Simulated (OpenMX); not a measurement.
## InPd in OpenMX: convergence with criterion

Input of the first run (criterion 1.0e-3); the others differ in this setting and in those tied to it:

Contents of InPd.dat:

```
System.CurrrentDirectory             ./
System.Name                          InPd
DATA.PATH                            ./DFT_DATA13
level.of.stdout                      1
level.of.fileout                     0
Species.Number                       2
<Definition.of.Atomic.Species
  In  In7.0-s3p2d1           In_PBE13
  Pd  Pd7.0-s3p2d1           Pd_PBE13
Definition.of.Atomic.Species>

Atoms.Number                         2
Atoms.SpeciesAndCoordinates.Unit     Ang
<Atoms.SpeciesAndCoordinates
    1  In   -0.0002715664   -0.0008376025    0.0024277385   6.500  6.500
    2  Pd    1.6178488672    1.6384715569    1.6450349578   8.000  8.000
Atoms.SpeciesAndCoordinates>

Atoms.UnitVectors.Unit               Ang
<Atoms.UnitVectors
     3.2718847800    0.0000000000    0.0000000000
     0.0000000000    3.2718847800    0.0000000000
     0.0000000000    0.0000000000    3.2718847800
Atoms.UnitVectors>

scf.XcType                           GGA-PBE
scf.SpinPolarization                 off
scf.ElectronicTemperature            580.226
scf.energycutoff                     500.0
scf.maxIter                          100
scf.EigenvalueSolver                 band
scf.Kgrid                            7 7 7
scf.Mixing.Type                      rmm-diisk
scf.Init.Mixing.Weight               0.05
scf.Min.Mixing.Weight                0.001
scf.Max.Mixing.Weight                0.3
scf.Mixing.History                   25
scf.Mixing.StartPulay                8
scf.criterion                        1.0e-3
scf.stress.tensor                    on
MD.Type                              nomd
```

File InPd.std:

```
*******************************************************
 Welcome to OpenMX   Ver. 3.8.5
 Copyright (C), 2002-2014, T. Ozaki
 OpenMX comes with ABSOLUTELY NO WARRANTY.
 This is free software, and you are welcome to
 redistribute it under the constitution of the GNU-GPL.
*******************************************************

Automatic determination of Kerker_factor:   0.492024777093

<Input_std>  Your input file was normally read.
<Input_std>  The system includes 2 species and 2 atoms.

*******************************************************
                     PAO and VPS
*******************************************************

<SetPara_DFT>  PAOs of species In were normally found.
<SetPara_DFT>  PAOs of species Pd were normally found.
<SetPara_DFT>  VPSs of species In were normally found.
               In_PBE13.vps is j-dependent.
               In case of scf.SpinOrbit.Coupling=off,
               j-dependent pseudo potentials are averaged by j-degeneracy,
               which corresponds to a scalar relativistic treatment.
<SetPara_DFT>  VPSs of species Pd were normally found.
               Pd_PBE13.vps is j-dependent.
               In case of scf.SpinOrbit.Coupling=off,
               j-dependent pseudo potentials are averaged by j-degeneracy,
               which corresponds to a scalar relativistic treatment.

*******************************************************
     Fourier transform of PAO and projectors of VNL
*******************************************************

<FT_PAO>          Fourier transform of pseudo atomic orbitals
<FT_NLP>          Fourier transform of non-local projectors
<FT_ProExpn_VNA>  Fourier transform of VNA separable projectors
<FT_VNA>          Fourier transform of VNA potentials
<FT_ProductPAO>   Fourier transform of product of PAOs

*******************************************************
  Allocation of atoms to proccesors at MD_iter=    1
*******************************************************

[... 122 lines left out ...]
 Sum of MulP: up   =    14.50000 down          =    14.50000
              total=    29.00000 ideal(neutral)=    29.00000
<DFT>  Total Spin Moment (muB) =  0.000000000000
<DFT>  Mixing_weight= 0.030000000000
<DFT>  Uele   =  -22.938377267396  dUele     =   0.000396540095
<DFT>  NormRD =    0.000162187811  Criterion =   0.001000000000
<MD= 1>  Force calculation
  Force calculation #1
  Force calculation #2
  Force calculation #3
  Force calculation #4
  Force calculation #5
  Stress calculation #1
  Stress calculation #2
  Stress calculation #3
  Stress calculation #4
  Stress calculation #5
<MD= 1>  Total Energy
  Force calculation #6
  Force calculation #7

*******************************************************
                  Dipole moment (Debye)
*******************************************************

 Absolute D        3.27421357

                      Dx                Dy                Dz
 Total             -1.92152296       -1.87819514       -1.87099092
 Core             124.31684578      125.86638223      126.57468158
 Electron        -126.23836874     -127.74457737     -128.44567250
 Back ground       -0.00000000       -0.00000000       -0.00000000

*******************************************************
               Stress tensor (Hartree/bohr^3)
*******************************************************

      -0.00021311        0.00000036        0.00000048
       0.00000036       -0.00021362        0.00000016
       0.00000048        0.00000016       -0.00021379

*******************************************************
                Total Energy (Hartree) at MD = 1
*******************************************************

  Uele  =     -22.938377267396

  Ukin  =      87.519483471873
  UH0   =   -2431.423582091362
  UH1   =       0.009365163720
  Una   =     -69.684312948482
  Unl   =     -15.186565895075
  Uxc0  =     -12.029318792562
  Uxc1  =     -12.029318792562
  Ucore =    2296.649443214199
  Uhub  =       0.000000000000
  Ucs   =       0.000000000000
  Uzs   =       0.000000000000
  Uzo   =       0.000000000000
  Uef   =       0.000000000000
  UvdW  =       0.000000000000
  Utot  =    -156.174806670251

*******************************************************
             MD or geometry opt. at MD = 1
*******************************************************

outputting data on grids to files...

The calculation was normally finished.
```

Potentials or basis: OpenMX 2013 PBE set, In7.0-s3p2d1, Pd7.0-s3p2d1, grid cutoff 500 Ry.

Launch:

```console
$ openmx InPd.dat -nt 1 > InPd.std
```

The cell isn't the ideal one: atoms moved at random, drawn with an rms of 0.02 Å.

The cell comes from a database or a generator and needn't be the stable form of this composition.

Hardware: 1 thread of Arm Neoverse V2, on a shared host.

| criterion | energy less the tightest run, at zero smearing (meV/atom) | SCF cycles | CPU time (s) | peak memory (GiB) |
| --- | --- | --- | --- | --- |
| 1.0e-3 | 0.19 | 11 | 58 | 0.91 |
| 1.0e-4 | 0.00 | 12 | 60 | 0.91 |
| 1.0e-5 | 0.00 | 13 | 63 | 0.91 |
| 1.0e-6 | 0.00 | 14 | 65 | 0.91 |
| 1.0e-7 | 0.00 | 15 | 67 | 0.91 |
| 1.0e-8 | 0.00 | 16 | 70 | 0.91 |
| 1.0e-9 | 0.00 | 18 | 75 | 0.91 |
| 1.0e-10 | 0.00 | 18 | 75 | 0.91 |

Against the tightest run, the energy stays within 1 meV/atom from 1.0e-3 on. The tightest run that finished is the yardstick and may itself not be fully converged.

Caveat, for the tightest run too: the basis of atomic orbitals isn't converged, which shifts pressures, moduli and gaps.
